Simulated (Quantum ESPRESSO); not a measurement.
Runs of Quantum ESPRESSO 7.5 on TaCuN2. It takes space group R-3m (No. 166, trigonal). Conventional cell: a = 3.136 Å, b = 3.136 Å, c = 17.438 Å, α = 90.00°, β = 90.00°, γ = 120.00°. Ta (site symmetry -3m) is surrounded by 6 N at 1.99 Å. Cu (site symmetry -3m) is surrounded by 2 N at 2.08 Å. N (site symmetry 3m) is surrounded by 3 Ta at 1.99 Å and 1 Cu at 2.08 Å. 

```csv
task,level,potentials or basis,k mesh,cutoff (eV),SCF threshold,symmetry,form of the LDA correlation,mesh quality,gap on the mesh (eV),pressure (GPa),largest force (eV/Å)
single point,PBEsol,GBRV 1.5 PBEsol,10 × 10 × 10,762,8e-10 Ry,-,-,not flagged,0.95,17.9,6.45
band structure,r2SCAN,SG15 PBE 1.2,4 × 4 × 4,1197,1e-08 Ry,off,-,coarse,1.22,16.5,(a)
band structure,PBEsol,GBRV 1.5 PBEsol,10 × 10 × 10,762,8e-10 Ry,-,-,not flagged,0.95,17.9,6.45
band structure,LDA,GBRV 1.5 LDA,10 × 10 × 10,762,8e-10 Ry,-,PZ81,not flagged,0.94,(b),6.36
```

Alike in all rows: no spin polarisation; cell as given; smearing fermi-dirac 0.05 eV.

Problem. Estimate the missing entries.

Solution. (a) 6.33; (b) 13.0.

Caveats: some runs use coarse meshes; spin-orbit coupling is left out, which moves the levels of the heavy elements; so large a pressure means that the cell lies far from this level's equilibrium, or that cutoff or potentials fall short (some runs); forces of over 1 eV/Å show positions far from the minimum, so gaps and moduli don't describe the material at rest (some runs); the mesh misses the band edges, which the band path finds closer together (some runs); the potentials were made for another functional, which shifts forces and pressure (some runs).

A k mesh can miss the band edges, and the runs leave out spin-orbit coupling on Ta.

The runs don't all hold the same shells in valence.

Wall-clock times with 4 atoms in the input: PBEsol single point, 4.6 min on 2 MPI ranks; PBEsol band structure, 6.4 min on 2 MPI ranks; LDA band structure, 6.4 min on 2 MPI ranks; r2SCAN band structure, 16 min on 4 MPI ranks. They ran on Arm Neoverse V1. Each time covers all that its run computed. The hosts were shared with other jobs, which can slow a run.
